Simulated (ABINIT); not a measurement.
# TaRu (P4/mmm) in ABINIT: further runs

One crystal, TaRu, is run at these levels: LDA, PBEsol; tasks: relaxation of cell and atoms.

Everything below comes from runs of ABINIT 10.8.3 (patched build). Logs are shortened: lines on timing, memory, paths and dates and some standing lists are left out, and cuts for length are marked. The log counts tension as positive stress, the text compression.

### 1 The crystal as given

It takes space group P4/mmm (No. 123, tetragonal). The conventional cell has a = 3.053 Å, b = 3.053 Å, c = 3.389 Å, α = 90.00°, β = 90.00°, γ = 90.00°. Ta (site symmetry 4/mmm) has 8 Ru at 2.74 Å and 4 Ta at 3.05 Å as nearest neighbours. Around Ru (site symmetry 4/mmm) lie 8 Ta at 2.74 Å and 4 Ru at 3.05 Å.

### 2 Relaxation of cell and atoms, LDA

File run.abi:

```
# Pseudopotentials
pp_dirpath "./"
pseudos "Ta.LDA_PW-JTH.xml, Ru.LDA_PW-JTH.xml"

# Structure
acell 3*1.0
rprim
     5.7693338585     0.0000000000     0.0000000000
     0.0000000000     5.7693338585     0.0000000000
     0.0000000000     0.0000000000     6.4042818364
ntypat 2
znucl 73 44
natom 2
typat 1 2
xred
     0.5000000000     0.5000000000     0.5000000000
     0.0000000000     0.0000000000     0.0000000000
chkprim 0
chksymtnons 0
tolsym 1.0e-6

# Plane-wave basis
ecut 517.016339 eV
pawecutdg 38.0

# k points
kptopt 1
ngkpt 9 9 8
nshiftk 1
shiftk 0.0 0.0 0.0

# Exchange and correlation
ixc 7

# Bands and occupations
nband 19
occopt 3
tsmear 0.00183747

# SCF cycle
nstep 100
tolvrs 1.0e-9

# Output
iomode 3
prtwf 0
prtden 0
prteig 0
prtebands 0
enunit 1

# Relaxation
ionmov 22
ntime 60
tolmxf 0.0002
optcell 2
dilatmx 1.08
ecutsm 0.5
```

Potentials or basis: JTH PAW LDA v2.0.

Started as:

```
> abinit run.abi > log 2>&1
```

run.abo:

```text
.Version 10.8.3 of ABINIT
 Symmetries : space group P4/m m m (#123); Bravais tP (primitive tetrag.)
================================================================================
 Values of the parameters that define the memory need of the present run
     intxc =       0    ionmov =      22      iscf =      17    lmnmax =      18
     lnmax =       6     mgfft =      30  mpssoang =       3    mqgrid =    3001
     natom =       2  nloc_mem =       2    nspden =       1   nspinor =       1
    nsppol =       1      nsym =      16    n1xccc =       1    ntypat =       2
    occopt =       3   xclevel =       1
       mpw =        1077          nfft =       21870          nkpt =          75
 PAW method is used; the additional fine FFT grid is defined by:
   mgfftf=        40    nfftf =     51840
================================================================================
================================================================================

--------------------------------------------------------------------------------
------------- Echo of variables that govern the present computation ------------
--------------------------------------------------------------------------------
 -outvars: echo values of preprocessed input variables --------
            acell      1.0000000000E+00  1.0000000000E+00  1.0000000000E+00 Bohr
              amu      1.80947900E+02  1.01070000E+02
          chkprim           0
      chksymtnons           0
          dilatmx      1.08000000E+00
             ecut      1.90000000E+01 Hartree
           ecutsm      5.00000000E-01 Hartree
           enunit           1
           ionmov          22
                       outvar_i_n : Printing only first  50 k-points.
              ixc           7
                       outvar_i_n : Printing only first  50 k-points.
         kptrlatt        9    0    0      0    9    0      0    0    8
          kptrlen      5.12342547E+01
            natom           2
            nband          19
            ngfft          27      27      30
          ngfftdg          36      36      40
             nkpt          75
            nstep         100
             nsym          16
            ntime          60
           ntypat           2
                       prtocc : prtvol=0, do not print more k-points.
           occopt           3
          optcell           2
        pawecutdg      3.80000000E+01 Hartree
           prtden           0
        prtebands           0
           prteig           0
            prtwf           0
            rprim      5.7693338585E+00  0.0000000000E+00  0.0000000000E+00
                       0.0000000000E+00  5.7693338585E+00  0.0000000000E+00
                       0.0000000000E+00  0.0000000000E+00  6.4042818364E+00
          spgroup         123
           tolmxf      2.00000000E-04
           tolsym      1.00000000E-06
           tolvrs      1.00000000E-09
           tsmear      1.83747000E-03 Hartree
            typat      1  2
           useylm           1
                       outvars : Printing only first  50 k-points.
           xangst      1.5264999990E+00  1.5264999990E+00  1.6944999989E+00
                       0.0000000000E+00  0.0000000000E+00  0.0000000000E+00
            xcart      2.8846669293E+00  2.8846669293E+00  3.2021409182E+00
                       0.0000000000E+00  0.0000000000E+00  0.0000000000E+00
             xred      5.0000000000E-01  5.0000000000E-01  5.0000000000E-01
                       0.0000000000E+00  0.0000000000E+00  0.0000000000E+00
            znucl       73.00000   44.00000

================================================================================

 chkinp: Checking input parameters for consistency.

================================================================================
== DATASET  1 ==================================================================

--- !DatasetInfo
iteration_state: {dtset: 1, }
dimensions: {natom: 2, nkpt: 75, mband: 19, nsppol: 1, nspinor: 1, nspden: 1, mpw: 1077, }
cutoff_energies: {ecut:  19.0, pawecutdg:  38.0, }
electrons: {nelect:   2.90000000E+01, charge:   0.00000000E+00, occopt:   3.00000000E+00, tsmear:   1.83747000E-03, }
meta: {optdriver: 0, ionmov: 22, optcell: 2, iscf: 17, paral_kgb: 0, }
...

 Exchange-correlation functional for the present dataset will be:
  LDA: Perdew-Wang 92 LSD fit to Ceperley-Alder data - ixc=7
  J.P.Perdew and Y.Wang, PRB 45, 13244 (1992)

 Real(R)+Recip(G) space primitive vectors, cartesian coordinates (Bohr,Bohr^-1):
 R(1)=  5.7693339  0.0000000  0.0000000  G(1)=  0.1733302  0.0000000  0.0000000
 R(2)=  0.0000000  5.7693339  0.0000000  G(2)=  0.0000000  0.1733302  0.0000000
 R(3)=  0.0000000  0.0000000  6.4042818  G(3)=  0.0000000  0.0000000  0.1561455
 Unit cell volume ucvol=  2.1316789E+02 bohr^3
 Angles (23,13,12)=  9.00000000E+01  9.00000000E+01  9.00000000E+01 degrees

 Coarse grid specifications (used for wave-functions):

 getcut: wavevector=  0.0000  0.0000  0.0000  ngfft=  27  27  30
         ecut(hartree)=     22.162   => boxcut(ratio)=   2.12658

 Fine grid specifications (used for densities):

 getcut: wavevector=  0.0000  0.0000  0.0000  ngfft=  36  36  40
         ecut(hartree)=     44.323   => boxcut(ratio)=   2.08207

--- Pseudopotential description ------------------------------------------------
- pspini: atom type   1  psp file is ./Ta.LDA_PW-JTH.xml
 Pseudopotential format is: paw10
 basis_size (lnmax)=  6 (lmn_size= 18), orbitals=   0   0   1   1   2   2
 Spheres core radius: rc_sph= 2.41973345
 Shapefunction is SIN type: shapef(r)=[sin(pi*r/rshp)/(pi*r/rshp)]**2
 Radius for shape functions =  2.11065461
 Compensation charge density is not taken into account in XC energy/potential

- pspini: atom type   2  psp file is ./Ru.LDA_PW-JTH.xml
 Pseudopotential format is: paw10
 basis_size (lnmax)=  6 (lmn_size= 18), orbitals=   0   0   1   1   2   2
 Spheres core radius: rc_sph= 2.21046734
 Shapefunction is SIN type: shapef(r)=[sin(pi*r/rshp)/(pi*r/rshp)]**2
 Radius for shape functions =  2.00219127
 Compensation charge density is not taken into account in XC energy/potential

   3.10700916E+03                                ecore*ucvol(ha*bohr**3)
--------------------------------------------------------------------------------

================================================================================

=== [ionmov=22] Limited-memory Broyden-Fletcher-Goldfarb-Shanno method
================================================================================

--- Iteration: ( 1/60) Internal Cycle: (1/1)
--------------------------------------------------------------------------------

---SELF-CONSISTENT-FIELD CONVERGENCE--------------------------------------------

--- !BeginCycle
iteration_state: {dtset: 1, itime: 1, icycle: 1, }
solver: {iscf: 17, nstep: 100, nline: 4, wfoptalg: 10, }
tolerances: {tolvrs: 1.00E-09, }
...

     iter   Etot(hartree)      deltaE(h)  residm     nres2
 ETOT  1  -149.76868090044    -1.498E+02 1.321E+01 2.991E+01
 ETOT  2  -155.40622147375    -5.638E+00 2.164E-01 4.493E+01
 ETOT  3  -155.22990924477     1.763E-01 1.452E-01 8.409E+00
 ETOT  4  -155.22909774991     8.115E-04 2.858E-02 4.891E+00
 ETOT  5  -155.20294310988     2.615E-02 3.355E-02 8.332E-01
 ETOT  6  -155.20300006970    -5.696E-05 1.421E-02 1.414E-01
 ETOT  7  -155.20281335442     1.867E-04 4.175E-03 7.867E-02
 ETOT  8  -155.20253828753     2.751E-04 4.927E-03 5.676E-03
 ETOT  9  -155.20253075398     7.534E-06 2.387E-03 2.004E-03
 ETOT 10  -155.20252583429     4.920E-06 2.489E-03 7.013E-05
 ETOT 11  -155.20252645731    -6.230E-07 1.338E-03 4.975E-05
 ETOT 12  -155.20252633272     1.246E-07 1.206E-03 2.237E-06
 ETOT 13  -155.20252633166     1.053E-09 5.943E-04 3.130E-08
 ETOT 14  -155.20252633175    -9.197E-11 4.793E-04 1.686E-08
 ETOT 15  -155.20252633171     4.886E-11 2.770E-04 6.760E-10
[... 545 lines left out ...]
 Gradient of E wrt nuclear positions in reduced coordinates (gred)
  0.00000000000000E+00  0.00000000000000E+00  0.00000000000000E+00
  0.00000000000000E+00  0.00000000000000E+00  0.00000000000000E+00
 Scale of Primitive Cell (acell) [bohr]
  5.68563139092750E+00  5.68563139092750E+00  6.33705536867641E+00
 Real space primitive translations (rprimd) [bohr]
  5.68563139092750E+00  0.00000000000000E+00  0.00000000000000E+00
  0.00000000000000E+00  5.68563139092750E+00  0.00000000000000E+00
  0.00000000000000E+00  0.00000000000000E+00  6.33705536867641E+00
 Unitary Cell Volume (ucvol) [Bohr^3]=  2.04854214004871E+02
 Angles (23,13,12)= [degrees]
  9.00000000000000E+01  9.00000000000000E+01  9.00000000000000E+01
 Lengths [Bohr]
  5.68563139092750E+00  5.68563139092750E+00  6.33705536867641E+00
 Stress tensor in cartesian coordinates (strten) [Ha/bohr^3]
  1.95326808588581E-07  0.00000000000000E+00  0.00000000000000E+00
  0.00000000000000E+00  1.95326808602458E-07  0.00000000000000E+00
  0.00000000000000E+00  0.00000000000000E+00  1.44938462467992E-07
 Total energy (etotal) [Ha]= -1.55204075712318E+02

 Difference of energy with previous step (new-old):
           Absolute (Ha)=-8.65774E-08
           Relative     =-5.57830E-10

 At Broyd/MD step   6, gradients are converged :
  max grad (force/stress) = 1.9533E-05 < tolmxf= 2.0000E-04 ha/bohr (free atoms)

================================================================================

 ----iterations are completed or convergence reached----

 Mean square residual over all n,k,spin=   20.066E-09; max=  17.745E-06
 reduced coordinates (array xred) for    2 atoms
       0.500000000000      0.500000000000      0.500000000000
       0.000000000000      0.000000000000      0.000000000000
 rms dE/dt=  0.0000E+00; max dE/dt=  0.0000E+00; dE/dt below (all hartree)
    1       0.000000000000      0.000000000000      0.000000000000
    2       0.000000000000      0.000000000000      0.000000000000

 cartesian coordinates (angstrom) at end:
    1      1.50435327981621     1.50435327981621     1.67671264152953
    2      0.00000000000000     0.00000000000000     0.00000000000000

 cartesian forces (hartree/bohr) at end:
    1     -0.00000000000000    -0.00000000000000    -0.00000000000000
    2     -0.00000000000000    -0.00000000000000    -0.00000000000000
 frms,max,avg= 0.0000000E+00 0.0000000E+00   0.000E+00  0.000E+00  0.000E+00 h/b

 cartesian forces (eV/Angstrom) at end:
    1     -0.00000000000000    -0.00000000000000    -0.00000000000000
    2     -0.00000000000000    -0.00000000000000    -0.00000000000000
 frms,max,avg= 0.0000000E+00 0.0000000E+00   0.000E+00  0.000E+00  0.000E+00 e/A
 length scales=  5.685631390927  5.685631390927  6.337055368676 bohr
              =  3.008706559632  3.008706559632  3.353425283059 angstroms
 Fermi (or HOMO) energy (eV) =   7.90157   Average Vxc (eV)= -13.22975
 Eigenvalues (   eV  ) for nkpt=  75  k points:
 kpt#   1, nband= 19, wtk=  0.00154, kpt=  0.0000  0.0000  0.0000 (reduced coord)
 -64.95381  -60.44349  -35.05652  -34.96884  -34.96884  -26.85111  -26.69381  -26.69381
  -0.98726    1.68938    1.93865    5.38638    5.38638    6.33634    8.28705    9.74236
  12.41232   12.54767   12.54767
 prteigrs : prtvol=0 or 1, do not print more k-points.

--- !EnergyTerms
iteration_state     : {dtset: 1, itime: 6, icycle: 1, }
comment             : Components of total free energy in Hartree
kinetic             :  1.76196707650719E+01
hartree             :  2.26198861751163E+01
xc                  : -1.20454481368233E+01
Ewald energy        : -1.30551108081992E+02
psp_core            :  1.51669282442383E+01
local_psp           : -5.82150531212157E+01
PAW spherical_terms : -9.79817138733117E+00
internal            : -1.55203295542935E+02
'-kT*entropy'       : -7.83372436807234E-04
total_energy        : -1.55204078915372E+02
total_energy_eV     : -4.22331813831791E+03
...

--- !EnergyTermsDC
iteration_state     : {dtset: 1, itime: 6, icycle: 1, }
comment             : '"Double-counting" decomposition of free energy'
band_energy         : -2.07760223730571E+01
Ewald energy        : -1.30551108081992E+02
psp_core            :  1.51669282442383E+01
xc_dc               : -2.54440574401327E+01
PAW spherical_terms :  6.40096731106207E+00
internal            : -1.55203292339881E+02
'-kT*entropy'       : -7.83372436807234E-04
total_energy_dc     : -1.55204075712318E+02
total_energy_dc_eV  : -4.22331805115837E+03
...

--- !EnergyTermsWithPAWCore
iteration_state     : {dtset: 1, itime: 6, icycle: 1, }
comment             : 'Components of total free energy, including PAW core contributions'
Total energy        : -2.01224319196265E+04
Total energy DC     : -2.01224319164234E+04
Total energy (eV)   : -5.47559267173413E+05
Total energy DC (eV): -5.47559267086254E+05
...

 Cartesian components of stress tensor (hartree/bohr^3)
  sigma(1 1)=  1.95326809E-07  sigma(3 2)=  0.00000000E+00
  sigma(2 2)=  1.95326809E-07  sigma(3 1)=  0.00000000E+00
  sigma(3 3)=  1.44938462E-07  sigma(2 1)=  0.00000000E+00

-Cartesian components of stress tensor (GPa)         [Pressure= -5.2526E-03 GPa]
- sigma(1 1)=  5.74671311E-03  sigma(3 2)=  0.00000000E+00
- sigma(2 2)=  5.74671311E-03  sigma(3 1)=  0.00000000E+00
- sigma(3 3)=  4.26423679E-03  sigma(2 1)=  0.00000000E+00

== END DATASET(S) ==============================================================
================================================================================

 -outvars: echo values of variables after computation  --------
            acell      5.6856313909E+00  5.6856313909E+00  6.3370553687E+00 Bohr
           etotal     -1.5520407571E+02
            fcart     -0.0000000000E+00 -0.0000000000E+00 -0.0000000000E+00
                      -0.0000000000E+00 -0.0000000000E+00 -0.0000000000E+00
           strten      1.9532680859E-07  1.9532680860E-07  1.4493846247E-07
                       0.0000000000E+00  0.0000000000E+00  0.0000000000E+00
           xangst      1.5043532798E+00  1.5043532798E+00  1.6767126415E+00
                       0.0000000000E+00  0.0000000000E+00  0.0000000000E+00
             xred      5.0000000000E-01  5.0000000000E-01  5.0000000000E-01
                       0.0000000000E+00  0.0000000000E+00  0.0000000000E+00
 Calculation completed.
```

Run time: 3.5 min. Hardware: 1 thread of Arm Neoverse V2, shared host; peak memory 0.13 GiB.

Results:

```yaml
Free_energy: -4223.3181 eV
Relaxed_volume: 15.18 Å³/atom
Relaxed_cell: a = 3.009 Å, b = 3.009 Å, c = 3.353 Å, α = 90.00°, β = 90.00°, γ = 90.00°
Space_group_after_relaxing_to_0.05_Å: P4/mmm (No. 123)
Energy_gained_by_relaxing: 21.1 meV/atom
Ionic_steps: 6
Pressure_after_relaxing: 0.0 GPa
Band_gap_on_the_k_mesh: none (metal or under the smearing width)
Valence_electrons_inside_the_program's_atomic_spheres: Ta 10.68; Ru 13.81
```

Step by step:
```
step  energy change (eV)  largest force (eV/Å)  pressure (GPa)  volume (Å³)
   1              0.0000                0.0000          -10.48        31.59
   2             -0.0405                0.0000           -2.16        30.59
   3             -0.0421                0.0000            0.14        30.34
   4             -0.0421                0.0000            0.02        30.35
   5             -0.0422                0.0000           -0.05        30.36
   6             -0.0422                0.0000           -0.01        30.36
```

Final structure:
```cif
data_structure
_symmetry_space_group_name_H-M 'P 1'
_symmetry_Int_Tables_number 1
_cell_length_a 3.0087
_cell_length_b 3.0087
_cell_length_c 3.3534
_cell_angle_alpha 90.000
_cell_angle_beta 90.000
_cell_angle_gamma 90.000
_cell_volume 30.36
loop_
_atom_site_label
_atom_site_type_symbol
_atom_site_fract_x
_atom_site_fract_y
_atom_site_fract_z
_atom_site_occupancy
Ta1 Ta 0.50000 0.50000 0.50000 1
Ru1 Ru 0.00000 0.00000 0.00000 1
```

Spin-orbit coupling is left out, which matters for the levels of Ta. LDA usually gives volumes a few per cent too small.

### 3 Relaxation of cell and atoms, PBEsol

Changes to run.abi since step 2:

```diff
@@ -2,3 +2,3 @@
 pp_dirpath "./"
-pseudos "Ta.LDA_PW-JTH.xml, Ru.LDA_PW-JTH.xml"
+pseudos "Ta.GGA_PBE-JTH.xml, Ru.GGA_PBE-JTH.xml"
 
@@ -24,2 +24,3 @@
 pawecutdg 38.0
+pawxcdev 0
 
@@ -32,3 +33,3 @@
 # Exchange and correlation
-ixc 7
+ixc -116133
```

Potentials or basis: JTH PAW PBE v2.0.

Started as:

```
> abinit run.abi > log 2>&1
```

Run time: 3.4 min. Hardware: 1 thread of Arm Neoverse V2, shared host; peak memory 0.15 GiB.

The run converged. Its results:

```yaml
Free_energy: -4210.5882 eV
Relaxed_volume: 15.52 Å³/atom
Relaxed_cell: a = 3.030 Å, b = 3.030 Å, c = 3.380 Å, α = 90.00°, β = 90.00°, γ = 90.00°
Space_group_after_relaxing_to_0.05_Å: P4/mmm (No. 123)
Energy_gained_by_relaxing: 4.2 meV/atom
Ionic_steps: 5
Pressure_after_relaxing: 0.0 GPa
Band_gap_on_the_k_mesh: none (metal or under the smearing width)
Valence_electrons_inside_the_program's_atomic_spheres: Ta 10.61; Ru 13.75
```

Step by step:
| step | energy change (eV) | largest force (eV/Å) | pressure (GPa) | volume (Å³) |
| --- | --- | --- | --- | --- |
| 1 | 0.0000 | 0.0000 | -4.64 | 31.59 |
| 2 | -0.0080 | 0.0000 | -0.95 | 31.14 |
| 3 | -0.0084 | 0.0000 | 0.05 | 31.03 |
| 4 | -0.0084 | 0.0000 | 0.07 | 31.03 |
| 5 | -0.0085 | 0.0000 | 0.01 | 31.03 |

Final structure:
```
CELL_PARAMETERS angstrom
3.03002 0.00000 0.00000
0.00000 3.03002 0.00000
0.00000 0.00000 3.38025
ATOMIC_POSITIONS crystal
Ta 0.50000 0.50000 0.50000
Ru 0.00000 0.00000 0.00000
```

Levels at points of the mesh, in eV from the Fermi level:
```
           k point  band 10  band 11  band 12  band 13  band 14  band 15  band 16  band 17  band 18  band 19
(0.00, 0.00, 0.00)    -6.04    -5.80    -2.44    -2.44    -1.52     0.39     1.81     4.42     4.54     4.54
(0.00, 0.00, 0.50)    -4.94    -4.03    -2.63    -1.86    -1.86    -0.84    -0.01     0.83     0.83     3.09
```

Caveat: the PAW data sets were made with another functional, which shifts forces and pressure a little. The run has no spin-orbit coupling, so splittings on Ta are missing.
